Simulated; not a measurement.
## Does relaxation matter for the field gradients of BN with an N vacancy?

Start: a supercell of BN (space group P6_3/mmc) built from a Materials Project structure (computed, not necessarily an observed phase), with all atoms left at the host's positions.

```
B N
1.0
     7.50492    0.00000    0.00000
    -3.75246    6.49945    0.00000
     0.00000    0.00000    7.36932
B N
18 17
Direct
  0.22222 0.11111 0.75000
  0.22222 0.44444 0.75000
  0.22222 0.77778 0.75000
  0.55556 0.11111 0.75000
  0.55556 0.44444 0.75000
  0.55556 0.77778 0.75000
  0.88889 0.11111 0.75000
  0.88889 0.44444 0.75000
  0.88889 0.77778 0.75000
  0.11111 0.22222 0.25000
  0.11111 0.55556 0.25000
  0.11111 0.88889 0.25000
  0.44444 0.22222 0.25000
  0.44444 0.55556 0.25000
  0.44444 0.88889 0.25000
  0.77778 0.22222 0.25000
  0.77778 0.55556 0.25000
  0.77778 0.88889 0.25000
  0.00000 0.33333 0.75000
  0.00000 0.66667 0.75000
  0.33333 0.00000 0.75000
  0.33333 0.33333 0.75000
  0.33333 0.66667 0.75000
  0.66667 0.00000 0.75000
  0.66667 0.33333 0.75000
  0.66667 0.66667 0.75000
  0.00000 0.00000 0.25000
  0.00000 0.33333 0.25000
  0.00000 0.66667 0.25000
  0.33333 0.00000 0.25000
  0.33333 0.33333 0.25000
  0.33333 0.66667 0.25000
  0.66667 0.00000 0.25000
  0.66667 0.33333 0.25000
  0.66667 0.66667 0.25000
```

Atom numbers follow the list; atoms alike are taken as one site, whose name carries the number of the first.

Level of theory: DFT, PBE, plane waves and PAW, scalar-relativistic, collinear spin, 420 eV cutoff, Γ-centred 3×3×3 k-points, Fermi–Dirac smearing 0.01 eV, cell charge +2. Start moments as typed (μB): 0.5 0 0 0 0 0 0.5 0 0.5 0 0 0 0 0 0 0 0 0 0 0 0 0 0 0 0 0 0 0 0 0 0 0 0 0 0 by atom.

The largest force at the start is 1.7 eV/Å. Relaxing the ions at fixed cell moves them by 0.028 Å at most (atom 19, N) and 0.013 Å rms.

| site | atom | moved (Å) | first shell before | first shell after | V_zz before (10²¹ V/m²) | η before |
| --- | --- | --- | --- | --- | --- | --- |
| B1 | 1 | 0.011 | 2 N at 1.44 Å, angle 120° | 2 N at 1.43 Å, angle 120° | -2.73 | 0.62 |
| B2 | 2 | 0.005 | 3 N at 1.44 Å | 3 N at 1.44–1.45 Å | 2.96 | 0.08 |
| B4 | 4 | 0.007 | 3 N at 1.44 Å | 3 N at 1.44–1.47 Å | 2.73 | 0.11 |
| N19 | 19 | 0.028 | 3 B at 1.44 Å | 3 B at 1.43–1.47 Å | 1.13 | 0.48 |
| N23 | 23 | 0.000 | 3 B at 1.44 Å | 3 B at 1.44 Å | 0.080 | 0.00 |
| N25 | 25 | 0.000 | 3 B at 1.44 Å | 3 B at 1.44 Å | 0.16 | 0.00 |
| N27 | 27 | 0.000 | 3 B at 1.44 Å | 3 B at 1.44 Å | 1.17 | 0.00 |
| N28 | 28 | 0.000 | 3 B at 1.44 Å | 3 B at 1.45 Å | 1.57 | 0.01 |
| N32 | 32 | 0.000 | 3 B at 1.44 Å | 3 B at 1.44 Å | 1.23 | 0.00 |
| N34 | 34 | 0.000 | 3 B at 1.44 Å | 3 B at 1.44 Å | 1.21 | 0.00 |

Question: What are V_zz and η after the relaxation?

Answer: 

```
site  atom  V_zz after  η after  change of V_zz
  B1     1       -2.75     0.62           -0.02
  B2     2        2.96     0.11            0.00
  B4     4        2.72     0.16           -0.01
 N19    19        1.17     0.49           +0.04
 N23    23       -0.12     0.00           -0.20
 N25    25        0.24     0.00           +0.08
 N27    27        1.11     0.00           -0.06
 N28    28        1.61     0.01           +0.04
 N32    32        1.09     0.00           -0.14
 N34    34        1.07     0.00           -0.14
```

The largest change of V_zz is on N23, from 0.080 to -0.12. In per cent, |V_zz| changes by 0 to +1 on B (all sites that start above 2). V_zz changes sign on N23 (same axis). The table leaves out 3 of the 13 sites, with |V_zz| up to 2.85; their tensors move by 0.02 at most along any direction. The statements above cover all sites.

The defect repeats with the cell of 35 atoms, so it feels its images: sites between two images don't show the values beside a lone defect, and zeros or small values of η there can come from the images' arrangement. B and N carry a gradient in the pure host already, so the values there aren't the defect's effect alone. A uniform background compensates the cell's charge. The defect cell has no gap above 0.1 eV on its mesh, so the values can hang on the smearing and the k-mesh.
Before: The neighbours have not yet relaxed around the defect (largest force 1.7 eV/Å), so a real crystal will differ.
After: The relaxation keeps the symmetry of the vacancy's site, so distortions that break it, Jahn–Teller ones too, aren't explored. The run lost most of its start moments on B; a state with other moments may lie lower.

Of two timed runs behind this (inputs of 35 atoms), the shorter took 65 s of wall time and the longer 2.1 min, on one thread of Intel Xeon at 2.6 GHz (Ice Lake). Launch command: `dft run input.yaml --threads 1 --pin off --max-ram 3072MiB --backend cpu --events-out ev --progress --plain --runs-dir out`. The machines were shared, and the program was a development build.
